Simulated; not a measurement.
The system is CaAs2Pd2.

```
Pd As Ca
1.0
    -2.15490    2.15490    5.11336
     2.15490   -2.15490    5.11336
     2.15490    2.15490   -5.11336
Pd As Ca
2 2 1
Cartesian
  2.1549 0.0000 2.5567
  0.0000 2.1549 2.5567
  0.0000 0.0000 6.3432
  0.0000 0.0000 3.8836
  0.0000 0.0000 0.0000
```

The cell is a database's computed one.

Program: an electronic-structure code. Alike in all runs: task projected density of states; potentials or basis built-in PAW; no spin polarisation; cell as given; k mesh 9 × 9 × 9; smearing fermi-dirac 0.05 eV.

Task: Order these runs on this cell by their pressure, lowest first.
A. level LDA; cutoff (eV) 420
B. level r2SCAN; cutoff (eV) 500
C. level PBEsol; cutoff (eV) 420

Result: A (-5.7 GPa), C (-2.7 GPa), B (-0.3 GPa).

Caveats: the PAW data sets come from PBE, with cores solved anew for the run's functional, which leaves a small shift of forces and pressure; the density of states is complete only up to the lowest level of the last band computed.

Cost: 3 timed runs behind this (inputs of 5 atoms) needed 41 to 68 s of wall time each, on 2 threads of Arm Neoverse V1. The hosts were shared with other jobs. The program was a development build.
